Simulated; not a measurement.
## Debugging a calculation of TiCo$_{2}$

Someone meant to compute TiCo$_{2}$ with PBE, plane waves and PAW and wrote this input. Its settings were carried over from an input for a code that works in rydberg.

```yaml
crystal:
  lattice:
    - [0.0, 3.352, 3.352]
    - [3.352, 0.0, 3.352]
    - [3.352, 3.352, 0.0]
  atoms:
    - { symbol: Ti, position: [0.5, 0.5, 0.5], spin: -0.35 }
    - { symbol: Ti, position: [0.75, 0.75, 0.75], spin: -0.35 }
    - { symbol: Co, position: [0.125, 0.125, 0.125], spin: 0.88 }
    - { symbol: Co, position: [0.625, 0.125, 0.125], spin: 0.88 }
    - { symbol: Co, position: [0.125, 0.125, 0.625], spin: 0.88 }
    - { symbol: Co, position: [0.125, 0.625, 0.125], spin: 0.88 }
basis:
  ecutwfc: 50
kpoints:
  mp_grid: { grid: [10, 10, 10] }
hamiltonian:
  xc: pbe
scf:
  occupations: { method: gaussian, width: 0.1 }
  max_iter: 89
output:
  forces: true
  stress: true
  eigenvalues: true
  populations: true
magnetization:
  spin_polarized: true
```

Command:

```bash
dft run input.yaml --threads 1 --pin off --max-ram 2560MiB --backend cpu --events-out ev --progress --plain --runs-dir out
```

From the log (HF is the Harris–Foulkes energy, dr2 the density residual in eV):

```text
Crystal: 6 atoms, lattice volume = 75.326 Å³
Basis set: ecut = 50 eV, 59 PW (Γ), exchange–correlation on 24×24×24 points (8 copies of the dense FFT grid, shifted against one another)
Bands: 56, of which v1, the nominal top of the filled ones, is band 46 counted from 1 (45 counted from 0)
Symmetry: 48 space group operations
Space group: Fd-3m (ITA 227), of the structure as read, at distance tolerance 4.2e-5 Å
k-points: 47 of 1000
Initial density: superposition of atomic densities
Starting moments: Σ|m| = 4.22 μB on 6 of 6 sites
SCF iter   1: HF=-22979.301126 eV  Δρ=1.66e0 (↑1.66e0 ↓1.50e0) dr2=4.95e3  dr2_m=5.51e0  M=0.011 μB ∫|m|=0.044 μB
SCF iter   2: HF=-21628.901983 eV  Δρ=1.32e0 (↑1.32e0 ↓1.21e0) dr2=3.38e3  dr2_m=2.70e0  M=0.031 μB ∫|m|=0.051 μB
SCF iter   3: HF=-18794.043846 eV  Δρ=1.92e-1 (↑1.85e-1 ↓1.92e-1) dr2=1.02e2  dr2_m=1.37e-2  M=0.047 μB ∫|m|=0.052 μB
SCF iter   4: HF=-18728.807487 eV  Δρ=1.12e-2 (↑1.09e-2 ↓1.12e-2) dr2=2.72e-1  dr2_m=6.41e-4  M=0.016 μB ∫|m|=0.026 μB
   ...
SCF iter  13: HF=-18737.376065 eV  Δρ=1.16e-5 (↑8.92e-6 ↓1.16e-5) dr2=1.98e-7  dr2_m=2.85e-9  M=0.000 μB ∫|m|=0.000 μB
SCF iter  14: HF=-18737.376065 eV  Δρ=2.44e-7 (↑2.44e-7 ↓2.31e-7) dr2=1.03e-10  dr2_m=6.60e-13  M=-0.000 μB ∫|m|=0.000 μB
SCF iter  15: F=-18737.376065 eV  HF=-18737.376065 eV  Δρ=1.37e-8 (↑1.37e-8 ↓1.01e-8) dr2=5.00e-13  dr2_m=1.20e-14  M=-0.000 μB ∫|m|=0.000 μB
SCF 1 converged in 15 iterations: F = -18737.376065 eV  dr2 = 5.00e-13
WARN: the starting moments were not kept: the SCF closed with an absolute magnetisation of 5.4e-8 μB, where they sum to 4.22 μB in size (6 sites). That is at most 0.1 of that sum. Measured as dr2_m measures the in/out step, that magnetisation stands 2.5e-16 eV from none, at or under the dr2_threshold of 1.0e-7 eV: it is no larger than a step whose dr2_m would equal this threshold. The system may hold no moment …
SCF converged after 15 iterations
Magnetization: -0.0000 μB (46.0000 up, 46.0000 down)
Absolute magnetization: 0.0000 μB (∫|ρ↑−ρ↓|, with the PAW one-centre terms)
Per-site moments (μB) at R_I (Å): [(-2.5369e-9, 1.1464), (-2.5369e-9, 1.1464), (5.9390e-10, 0.9777), (5.9390e-10, 0.9777), (5.9390e-10, 0.9777), (5.9390e-10, 0.9777)]
Free energy (F): -18737.376065 eV
E sigma→0 (E₀):  -18737.371257 eV
Entropy (-TS):   -0.009616 eV (-1.603 meV/atom)
Fermi energy:    49.056318 eV
--- Forces (eV/Å), atoms counted from 1 ---
  atom   1  Ti    -0.00000000     0.00000000     0.00000000
  atom   2  Ti    -0.00000000     0.00000000     0.00000000
  atom   3  Co     0.00000000    -0.00000000     0.00000000
  atom   4  Co     0.00000000     0.00000000     0.00000000
  atom   5  Co     0.00000000    -0.00000000    -0.00000000
  atom   6  Co     0.00000000    -0.00000000    -0.00000000
--- Stress (GPa, compression-positive) ---
    -7912.128461       0.000000      -0.000000
        0.000000   -7912.128461       0.000000
        0.000000      -0.000000   -7912.128461
  P = ⅓ Tr σ = -7912.1285 GPa (-79121.285 kbar)
```

Task: The run finished without an error. What is wrong all the same?

Result: The fault is a cutoff meant in rydberg typed as eV. A bare number is read in eV; 1 Ry is 13.606 eV. The cure is a cutoff in eV, here the recommended one.

The change to the input (which also takes the iteration limit and starting moments of the reference run):

```diff
 crystal:
   atoms:
-    - { symbol: Ti, position: [0.5, 0.5, 0.5], spin: -0.35 }
-    - { symbol: Ti, position: [0.75, 0.75, 0.75], spin: -0.35 }
-    - { symbol: Co, position: [0.125, 0.125, 0.125], spin: 0.88 }
-    - { symbol: Co, position: [0.625, 0.125, 0.125], spin: 0.88 }
-    - { symbol: Co, position: [0.125, 0.125, 0.625], spin: 0.88 }
-    - { symbol: Co, position: [0.125, 0.625, 0.125], spin: 0.88 }
+    - { symbol: Ti, position: [0.5, 0.5, 0.5], spin: -0.36 }
+    - { symbol: Ti, position: [0.75, 0.75, 0.75], spin: -0.36 }
+    - { symbol: Co, position: [0.125, 0.125, 0.125], spin: 0.9 }
+    - { symbol: Co, position: [0.625, 0.125, 0.125], spin: 0.9 }
+    - { symbol: Co, position: [0.125, 0.125, 0.625], spin: 0.9 }
+    - { symbol: Co, position: [0.125, 0.625, 0.125], spin: 0.9 }
 basis:
-  ecutwfc: 50
+  ecutwfc: 420
 scf:
-  max_iter: 89
```

The mended run converges, with a pressure of -3.54 GPa, no gap, site moments (μB) Ti -0.32 (×2), Co +0.80 (×4). The faulty run's energy lay 1128 eV per atom higher. The faulty run also carried warnings: seeded moment not kept.

The mended run took 53 s on 1 thread of Arm Neoverse V1, with other jobs on the host, peak memory 0.6 GiB.